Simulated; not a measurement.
Input file:

```yaml
crystal:
  lattice:
    - [-3.951199804, 0.0, 0.0]
    - [0.0, 5.5878403505, 0.0]
    - [0.0, 0.0, -11.8535994121]
  atoms:
    - { symbol: Zn, position: [1.0, 0.75, 0.8333333333] }
    - { symbol: S, position: [0.0, 0.0, 0.0] }
    - { symbol: S, position: [0.5, 0.5, 0.8333333333] }
    - { symbol: Zn, position: [0.5, 0.25, 1.0] }
    - { symbol: Zn, position: [1.0, 0.75, 0.5] }
    - { symbol: S, position: [0.0, 0.0, 0.6666666667] }
    - { symbol: Se, position: [0.5, 0.5, 0.5] }
    - { symbol: Zn, position: [0.5, 0.25, 0.6666666667] }
    - { symbol: Zn, position: [1.0, 0.75, 0.1666666667] }
    - { symbol: Se, position: [0.0, 0.0, 0.3333333333] }
    - { symbol: Se, position: [0.5, 0.5, 0.1666666667] }
    - { symbol: Zn, position: [0.5, 0.25, 0.3333333333] }
basis:
  ecutwfc: 420
kpoints:
  mp_grid: { grid: [8, 6, 4] }
hamiltonian:
  xc: pbe
scf:
  occupations: { method: gaussian, width: 0.02 }
output:
  forces: true
  stress: true
  eigenvalues: true
  populations: true
relax:
  adjacent_minimum: "off"
  f_tol: 0.01
  max_steps: 45
  cell: { stress_tol: 0.05 }
```

Command:
```bash
dft run input.yaml --threads 2 --pin off --max-ram 5120MiB --backend cpu --events-out ev --progress --plain --runs-dir out
```

All numbers below come from an electronic-structure code, DFT PBE, scalar-relativistic, plane waves, PAW.

From the run's log, abridged (iterations and final results):

```
SCF iter   1: F=—  HF=-39036.526329 eV  |F-HF|=—  |Δ(HF+E_count)|=         —  Δρ=7.67e-4  dr2=2.52e-3  ethr=1.77e-3  ⟨swp⟩=7.0  Hψ=20852  notcnv=0  defer=60
SCF iter   2: F=—  HF=-39036.525961 eV  |F-HF|=—  |Δ(HF+E_count)|=   3.68e-4  Δρ=4.39e-4  dr2=7.48e-4  ethr=1.83e-6  ⟨swp⟩=2.0  Hψ=7129  notcnv=0  defer=269
SCF iter   3: F=—  HF=-39036.526054 eV  |F-HF|=—  |Δ(HF+E_count)|=   9.29e-5  Δρ=2.41e-4  dr2=8.15e-5  ethr=5.42e-7  ⟨swp⟩=2.0  Hψ=7778  notcnv=0  defer=269
SCF iter   4: F=—  HF=-39036.526039 eV  |F-HF|=—  |Δ(HF+E_count)|=   1.47e-5  Δρ=8.15e-5  dr2=1.89e-5  ethr=5.91e-8  ⟨swp⟩=2.0  Hψ=7402  notcnv=0  defer=269
SCF iter   5: F=—  HF=-39036.526228 eV  |F-HF|=—  |Δ(HF+E_count)|=   1.88e-4  Δρ=2.88e-5  dr2=4.59e-6  ethr=1.37e-8  ⟨swp⟩=2.0  Hψ=8678  notcnv=0  defer=269
SCF iter   6: F=—  HF=-39036.526229 eV  |F-HF|=—  |Δ(HF+E_count)|=   1.80e-6  Δρ=1.08e-5  dr2=5.02e-7  ethr=3.33e-9  ⟨swp⟩=2.0  Hψ=8678  notcnv=0  defer=269
SCF iter   7: F=-39036.526230 eV  HF=-39036.526230 eV  |F-HF|=1.51e-7  |Δ(HF+E_count)|=   3.26e-7  Δρ=5.91e-6  dr2=8.90e-8  ethr=7.25e-11  ⟨swp⟩=11.3  Hψ=24710  notcnv=0
SCF 1 converged in 7 iterations: F = -39036.526230 eV  dr2 = 8.90e-8
relax step   1: F+E_penalty+E_count = -39036.52622980 eV  Δ(F+E_penalty+E_count) = +0.000e0 eV  max|allowed force component| = 5.142e-1 eV/Å  Δτ_max = 0.0000 Å  P = +0.282 GPa  Ω = 261.712 Å³  (7 SCF iters, dr2 threshold 1.00e-7 eV, accepted)
Crystal: 12 atoms, lattice volume = 262.547 Å³
Basis set: ecut = 420 eV, 5141 PW (Γ), exchange–correlation on 54×80×160 points (8 copies of the dense FFT grid, shifted against one another)
Initial density: handed on by an earlier stage of this run
Initial wavefunctions: those handed on with the density
SCF iter   1: F=—  HF=-39036.725445 eV  |F-HF|=—  |Δ(HF+E_count)|=         —  Δρ=8.73e-3  dr2=1.10e-1  ethr=7.94e-5  ⟨swp⟩=2.8  Hψ=20880  notcnv=0
SCF iter   2: F=—  HF=-39036.694302 eV  |F-HF|=—  |Δ(HF+E_count)|=   3.11e-2  Δρ=4.22e-3  dr2=2.50e-2  ethr=7.94e-5  ⟨swp⟩=3.9  Hψ=9479  notcnv=0  defer=4
SCF iter   3: F=—  HF=-39036.689796 eV  |F-HF|=—  |Δ(HF+E_count)|=   4.51e-3  Δρ=1.38e-3  dr2=3.63e-3  ethr=1.81e-5  ⟨swp⟩=3.1  Hψ=9798  notcnv=0  defer=10
SCF iter   4: F=—  HF=-39036.688504 eV  |F-HF|=—  |Δ(HF+E_count)|=   1.29e-3  Δρ=5.09e-4  dr2=9.52e-4  ethr=2.63e-6  ⟨swp⟩=2.1  Hψ=8670  notcnv=0  defer=15
SCF iter   5: F=—  HF=-39036.688694 eV  |F-HF|=—  |Δ(HF+E_count)|=   1.89e-4  Δρ=1.32e-4  dr2=9.24e-5  ethr=6.90e-7  ⟨swp⟩=2.0  Hψ=7933  notcnv=0  defer=17
SCF iter   6: F=—  HF=-39036.688718 eV  |F-HF|=—  |Δ(HF+E_count)|=   2.47e-5  Δρ=4.47e-5  dr2=7.81e-6  ethr=6.69e-8  ⟨swp⟩=2.0  Hψ=8990  notcnv=0  defer=17
SCF iter   7: F=—  HF=-39036.688722 eV  |F-HF|=—  |Δ(HF+E_count)|=   3.32e-6  Δρ=3.41e-5  dr2=2.18e-6  ethr=8.70e-10  ⟨swp⟩=8.2  Hψ=25351  notcnv=0
SCF iter   8: F=-39036.688721 eV  HF=-39036.688722 eV  |F-HF|=2.27e-7  |Δ(HF+E_count)|=   2.45e-8  Δρ=1.44e-5  dr2=4.20e-7  ethr=8.70e-10  ⟨swp⟩=5.3  Hψ=20732  notcnv=0
SCF 2 converged in 8 iterations: F = -39036.688721 eV  dr2 = 4.20e-7
relax step   2: F+E_penalty+E_count = -39036.68872150 eV  Δ(F+E_penalty+E_count) = -1.625e-1 eV  max|allowed force component| = 2.010e-1 eV/Å  Δτ_max = 0.0932 Å  P = -0.172 GPa  Ω = 262.547 Å³  energy of the carried Pulay correction = -2.930e-4 eV  (8 SCF iters, dr2 threshold 1.20e-6 eV, accepted)
Crystal: 12 atoms, lattice volume = 261.552 Å³
SCF iter   1: F=—  HF=-39036.710089 eV  |F-HF|=—  |Δ(HF+E_count)|=         —  Δρ=3.17e-3  dr2=1.24e-2  ethr=8.86e-6  ⟨swp⟩=3.3  Hψ=22661  notcnv=0
SCF iter   2: F=—  HF=-39036.706096 eV  |F-HF|=—  |Δ(HF+E_count)|=   3.99e-3  Δρ=1.54e-3  dr2=3.03e-3  ethr=8.86e-6  ⟨swp⟩=2.3  Hψ=8079  notcnv=0
SCF iter   3: F=—  HF=-39036.705348 eV  |F-HF|=—  |Δ(HF+E_count)|=   7.48e-4  Δρ=3.63e-4  dr2=3.41e-4  ethr=2.20e-6  ⟨swp⟩=2.4  Hψ=8727  notcnv=0
SCF iter   4: F=—  HF=-39036.705473 eV  |F-HF|=—  |Δ(HF+E_count)|=   1.24e-4  Δρ=1.91e-4  dr2=1.24e-4  ethr=2.47e-7  ⟨swp⟩=2.0  Hψ=7871  notcnv=0
SCF iter   5: F=—  HF=-39036.705459 eV  |F-HF|=—  |Δ(HF+E_count)|=   1.40e-5  Δρ=8.35e-5  dr2=2.60e-5  ethr=8.97e-8  ⟨swp⟩=2.0  Hψ=6921  notcnv=0
SCF iter   6: F=—  HF=-39036.705460 eV  |F-HF|=—  |Δ(HF+E_count)|=   8.54e-7  Δρ=2.37e-5  dr2=2.49e-6  ethr=1.88e-8  ⟨swp⟩=2.0  Hψ=9114  notcnv=0
SCF iter   7: F=-39036.705460 eV  HF=-39036.705460 eV  |F-HF|=1.34e-7  |Δ(HF+E_count)|=   3.73e-7  Δρ=8.41e-6  dr2=2.06e-7  ethr=8.70e-10  ⟨swp⟩=6.5  Hψ=21816  notcnv=0
SCF 3 converged in 7 iterations: F = -39036.705460 eV  dr2 = 2.06e-7
relax step   3: F+E_penalty+E_count = -39036.70546020 eV  Δ(F+E_penalty+E_count) = -1.674e-2 eV  max|allowed force component| = 2.732e-2 eV/Å  Δτ_max = 0.0424 Å  P = +0.014 GPa  Ω = 261.552 Å³  energy of the carried Pulay correction = +5.617e-5 eV  (7 SCF iters, dr2 threshold 1.20e-6 eV, accepted)
Crystal: 12 atoms, lattice volume = 261.622 Å³
SCF iter   1: F=—  HF=-39036.705527 eV  |F-HF|=—  |Δ(HF+E_count)|=         —  Δρ=3.70e-4  dr2=2.66e-4  ethr=1.89e-7  ⟨swp⟩=2.4  Hψ=19698  notcnv=0
SCF iter   2: F=—  HF=-39036.705459 eV  |F-HF|=—  |Δ(HF+E_count)|=   6.83e-5  Δρ=1.79e-4  dr2=5.56e-5  ethr=1.89e-7  ⟨swp⟩=2.1  Hψ=7372  notcnv=0
SCF iter   3: F=—  HF=-39036.705612 eV  |F-HF|=—  |Δ(HF+E_count)|=   1.53e-4  Δρ=2.83e-5  dr2=1.73e-6  ethr=4.03e-8  ⟨swp⟩=2.0  Hψ=8519  notcnv=0
SCF iter   4: F=—  HF=-39036.705634 eV  |F-HF|=—  |Δ(HF+E_count)|=   2.28e-5  Δρ=2.89e-5  dr2=1.28e-6  ethr=1.25e-9  ⟨swp⟩=2.0  Hψ=8902  notcnv=0
SCF iter   5: F=-39036.705634 eV  HF=-39036.705634 eV  |F-HF|=2.02e-8  |Δ(HF+E_count)|=   8.09e-7  Δρ=3.99e-6  dr2=4.18e-8  ethr=3.38e-11  ⟨swp⟩=3.9  Hψ=22160  notcnv=0
SCF 4 converged in 5 iterations: F = -39036.705634 eV  dr2 = 4.18e-8
relax step   4: F+E_penalty+E_count = -39036.70563352 eV  Δ(F+E_penalty+E_count) = -1.733e-4 eV  max|allowed force component| = 5.653e-3 eV/Å  Δτ_max = 0.0070 Å  P = +0.000 GPa  Ω = 261.622 Å³  energy of the carried Pulay correction = +3.146e-5 eV  (5 SCF iters, dr2 threshold 4.66e-8 eV, accepted)
Initial wavefunctions: pseudopotential atomic-orbital guess (no wavefunctions were taken with the density)
SCF iter   1: F=—  HF=-39036.705226 eV  |F-HF|=—  |Δ(HF+E_count)|=         —  Δρ=5.43e-5  dr2=2.04e-7  ethr=2.93e-8  ⟨swp⟩=4.1  Hψ=36637  notcnv=0  defer=2
SCF iter   2: F=—  HF=-39036.705570 eV  |F-HF|=—  |Δ(HF+E_count)|=   3.43e-4  Δρ=2.75e-5  dr2=5.79e-8  ethr=1.47e-10  ⟨swp⟩=2.0  Hψ=9169  notcnv=0  defer=2
SCF iter   3: F=—  HF=-39036.705622 eV  |F-HF|=—  |Δ(HF+E_count)|=   5.24e-5  Δρ=6.09e-6  dr2=1.46e-8  ethr=4.20e-11  ⟨swp⟩=2.0  Hψ=7701  notcnv=0  defer=2
SCF iter   4: F=—  HF=-39036.705624 eV  |F-HF|=—  |Δ(HF+E_count)|=   2.17e-6  Δρ=7.39e-7  dr2=1.58e-9  ethr=1.06e-11  ⟨swp⟩=2.0  Hψ=7804  notcnv=0  defer=2
SCF iter   5: F=—  HF=-39036.705624 eV  |F-HF|=—  |Δ(HF+E_count)|=   1.03e-9  Δρ=5.36e-7  dr2=4.53e-10  ethr=1.15e-12  ⟨swp⟩=2.0  Hψ=7133  notcnv=0  defer=2
SCF iter   6: F=-39036.705624 eV  HF=-39036.705624 eV  |F-HF|=5.82e-11  |Δ(HF+E_count)|=   1.47e-8  Δρ=8.96e-8  dr2=2.15e-11  ethr=1.00e-12  ⟨swp⟩=3.9  Hψ=19811  notcnv=0
SCF 5 converged in 6 iterations: F = -39036.705624 eV  dr2 = 2.15e-11
SCF converged after 6 iterations
Free energy (F): -39036.705624 eV
Harris-Foulkes:  -39036.705624 eV  (|F-HF|=5.82e-11)
Internal energy: -39036.705624 eV  (E = F + TS)
E sigma→0 (E₀):  -39036.705624 eV
Fermi energy:    6.851345 eV
--- Per-component energies (eV) ---
  E_band       = -1170.199530
  E_kinetic    = 1461.190321
  E_local      = -20713.948821  (includes V_loc(G=0)·N_el)
  E_nonlocal   = 1984.735004
  E_hartree    = 9354.505435
  E_xc         = -1425.343385
  E_vxc        = -866.360090  (∫ρ·V_xc dr)
  E_paw        = -18505.491238  (= ΣΔE_a)
  E_vpaw       = -1744.822888  (= ΣTr[D̂ρ^β])
  E_aug_tail   = -0.003865  (compensation charges beyond the density's cutoff)
  E_ewald      = -11192.349077
  E_smearing   =  0.000000  (= −TS)
--- Forces (eV/Å), atoms counted from 1 ---
  atom   1  Zn     0.00000000    -0.00056339     0.00000000
  atom   2  S      0.00000000     0.00077001     0.00145969
  atom   3  S      0.00000000    -0.00226618     0.00000000
  atom   4  Zn     0.00000000     0.00261981    -0.00057250
  atom   5  Zn     0.00000000     0.00072688    -0.00014813
  atom   6  S      0.00000000     0.00077001    -0.00145969
  atom   7  Se     0.00000000     0.00025201     0.00405727
  atom   8  Zn     0.00000000     0.00261981     0.00057250
  atom   9  Zn     0.00000000     0.00072688     0.00014813
  atom  10  Se     0.00000000    -0.00562715     0.00000000
  atom  11  Se     0.00000000     0.00025201    -0.00405727
  atom  12  Zn     0.00000000    -0.00028301     0.00000000
--- Stress (GPa, compression-positive) ---
       -0.000210       0.000000       0.000000
        0.000000      -0.000761       0.000000
        0.000000       0.000000       0.002749
  P = ⅓ Tr σ = 0.0006 GPa (0.006 kbar)
--- Band table (eV; the first three rows and the last of 60) ---
  k-point 0: bands = ["-40.6120", "-40.6120", "-40.6096", "-40.6095", "-40.6069", "-40.6069", "-40.6030", "-40.6029", "-40.6017", "-40.6017", "-40.5999", "-40.5971", "-40.5924", "-40.5878", "-40.5843", "-7.0589", "-6.6211", "-6.6109", "-6.0529", "-6.0415", "-5.9556", "-0.4368", "-0.4253", "-0.4233", "-0.3938", "-0.3431", "-0.3368", "-0.3269", "-0.2793", "-0.2669", "-0.2626", "-0.2392", "-0.2025", "-0.1865", "-0.1586", "-0.0951", "-0.0738", "-0.0291", "-0.0255", "-0.0173", "-0.0171", "-0.0038", "0.0175", "0.0438", "0.0587", "0.0634", "0.0790", "0.1092", "0.2189", "0.2713", "0.2736", "1.3332", "1.4790", "1.5462", "2.8806", "2.9377", "3.1356", "3.2082", "3.7121", "3.8425", "4.4142", "4.5765", " ...
  k-point 1: bands = ["-40.6120", "-40.6120", "-40.6096", "-40.6095", "-40.6069", "-40.6069", "-40.6030", "-40.6029", "-40.6017", "-40.6017", "-40.5999", "-40.5971", "-40.5924", "-40.5878", "-40.5843", "-7.0297", "-6.7862", "-6.4331", "-6.1305", "-6.0145", "-5.9469", "-0.4364", "-0.4254", "-0.4232", "-0.3865", "-0.3483", "-0.3392", "-0.3387", "-0.2800", "-0.2542", "-0.2384", "-0.2155", "-0.2042", "-0.2008", "-0.1448", "-0.0977", "-0.0760", "-0.0522", "-0.0290", "-0.0246", "-0.0171", "0.0018", "0.0166", "0.0500", "0.0588", "0.0653", "0.0799", "0.1077", "0.1537", "0.2373", "0.3126", "1.3318", "1.5022", "1.6690", "2.4953", "2.9918", "3.1477", "3.6680", "3.7323", "3.8884", "4.0494", "4.2887", "4 ...
  k-point 2: bands = ["-40.6120", "-40.6120", "-40.6096", "-40.6095", "-40.6069", "-40.6069", "-40.6030", "-40.6029", "-40.6017", "-40.6017", "-40.5999", "-40.5971", "-40.5924", "-40.5878", "-40.5843", "-6.9710", "-6.8941", "-6.2693", "-6.2582", "-6.0082", "-5.9399", "-0.4360", "-0.4269", "-0.4213", "-0.3771", "-0.3550", "-0.3448", "-0.3414", "-0.2806", "-0.2393", "-0.2367", "-0.2239", "-0.2001", "-0.1353", "-0.1201", "-0.1117", "-0.0810", "-0.0786", "-0.0655", "-0.0288", "-0.0172", "0.0009", "0.0158", "0.0588", "0.0598", "0.0673", "0.0750", "0.0903", "0.1061", "0.2686", "0.2924", "1.3335", "1.5163", "1.9727", "2.0413", "3.2472", "3.2999", "3.5499", "3.5683", "3.7562", "4.2047", "4.6098", "4 ...
  k-point 59: bands = ["-40.6120", "-40.6120", "-40.6095", "-40.6095", "-40.6070", "-40.6070", "-40.6026", "-40.6026", "-40.6018", "-40.6018", "-40.5998", "-40.5971", "-40.5925", "-40.5879", "-40.5840", "-6.2364", "-6.2169", "-6.1440", "-6.1278", "-5.9643", "-5.9497", "-0.3321", "-0.3221", "-0.3177", "-0.3142", "-0.2823", "-0.2656", "-0.2492", "-0.2206", "-0.2108", "-0.1919", "-0.1337", "-0.1195", "-0.0387", "-0.0370", "-0.0251", "-0.0205", "-0.0064", "0.0114", "0.0224", "0.0263", "0.0430", "0.0506", "0.0694", "0.0961", "0.1987", "0.2126", "0.2410", "0.2556", "0.3449", "0.3496", "0.8841", "0.9507", "1.1334", "1.2220", "1.4752", "1.4859", "3.3085", "3.3107", "3.3474", "3.4084", "4.1231", "4.2 ...
--- Relaxed structure (4 steps of the walk, 4 accepted, 1 SCFs on fresh bases) ---
  F+E_penalty+E_count = -39036.70562422 eV   max|allowed force component| = 5.627e-3 eV/Å   (the final SCF, on the basis selected at the relaxed cell)
  cell:  # Å, volume = 261.6222 Å³
    - [-3.94999555, 0.0, 0.0]
    - [0.0, 5.57898615, 0.0]
    - [0.0, 0.0, -11.87196737]
  atoms:
    - { symbol: Zn, position: [1.0, 0.74005720, 0.83333333] }
    - { symbol: S, position: [0.0, -0.00052700, -0.00777521] }
    - { symbol: S, position: [0.5, 0.49889977, 0.83333333] }
    - { symbol: Zn, position: [0.5, 0.23869927, 0.99072818] }
    - { symbol: Zn, position: [1.0, 0.76203494, 0.50969366] }
    - { symbol: S, position: [0.0, -0.00052700, 0.67444188] }
    - { symbol: Se, position: [0.5, 0.50002197, 0.50757577] }
    - { symbol: Zn, position: [0.5, 0.23869927, 0.67593848] }
    - { symbol: Zn, position: [1.0, 0.76203494, 0.15697299] }
    - { symbol: Se, position: [0.0, -1.30225387e-5, 0.33333333] }
    - { symbol: Se, position: [0.5, 0.50002197, 0.15909089] }
    - { symbol: Zn, position: [0.5, 0.26059766, 0.33333333] }
--- Löwdin populations: 12 sites ---
  site symbol q [e]
     0     Zn     10.7366
     1      S      7.0684
     2      S      7.0702
     3     Zn     10.7438
     4     Zn     10.7581
     5      S      7.0684
     6     Se     17.0412
     7     Zn     10.7438
     8     Zn     10.7581
     9     Se     17.0404
    10     Se     17.0412
    11     Zn     10.7654
  spilling = 0.008438 (of n_electrons = 138.000000)
```

The relaxation met its thresholds.

The run took 6 min on 2 threads of Intel(R) Xeon(R) Platinum 8259CL CPU @ 2.50GHz (Skylake/Cascade Lake), with other jobs on the host, peak memory 1.3 GiB.